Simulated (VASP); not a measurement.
A run of VASP 6.6.1 is set up as follows.

File run.py:

```python
from ase.calculators.vasp import Vasp
from ase.dft.bandgap import bandgap
from ase.io import read

atoms = read('POSCAR')
atoms.set_initial_magnetic_moments([4.0, 0.0])
calc = Vasp(
    directory='calc',
    xc='lda',
    pp='PBE',
    setups={'base': 'minimal', 'Ho': '_3'},
    prec='Accurate',
    encut=600,
    ediff=1e-07,
    ismear=0,
    sigma=0.1,
    lreal=False,
    lasph=True,
    nelm=120,
    algo='Fast',
    isif=2,
    lwave=False,
    lcharg=False,
    ispin=2,
    lorbit=11,
    lmaxmix=6,
    kpts=[8, 8, 8],
    gamma=True,
)
atoms.calc = calc

print('energy (eV):', atoms.get_potential_energy())
print('free energy (eV):', atoms.get_potential_energy(force_consistent=True))
print('forces (eV/A):')
print(atoms.get_forces())
print('stress (eV/A^3, Voigt):', atoms.get_stress())
print('Fermi level (eV):', calc.get_fermi_level())
print('moment (muB):', atoms.get_magnetic_moment())
print('site moments (muB):', atoms.get_magnetic_moments())
gap, top, bottom = bandgap(calc)
print('band gap (eV):', gap, 'from (spin, k, band)', top, 'to', bottom)
```

The input POSCAR:

```
HoP
1.0
    0.0000000000      2.8100000000      2.8100000000
    2.8100000000      0.0000000000      2.8100000000
    2.8100000000      2.8100000000      0.0000000000
Ho P
1 1
Direct
    0.0000000000      0.0000000000      0.0000000000
    0.5000000000      0.5000000000      0.5000000000
```

Potentials or basis: VASP PAW PBE potentials, release 64 (Ho_3, P), 4f in core.

Run with:

```bash
$ python run.py
```

(1) Predict the net moment.

(2) Estimate the pressure.

(3) Estimate the band gap on the k mesh.

## Answers

(1) 0.00 μB per cell.

(2) 0.7 GPa.

(3) none (metal or under the smearing width).

Caveat: ASE's xc='lda' writes no GGA tag, so the PBE potentials set the functional and the run is PBE; the magnetic or orbital state may not be the lowest; spin-orbit coupling is left out, which moves the levels of the heavy elements; the 4f electrons are frozen in the core as for a trivalent ion, so they carry no moment and show no levels.

Run time: the PBE single point behind this (2 atoms in its input) needed 35 s on one MPI rank of Intel Xeon 6975P-C (Granite Rapids). The host was shared with other jobs.
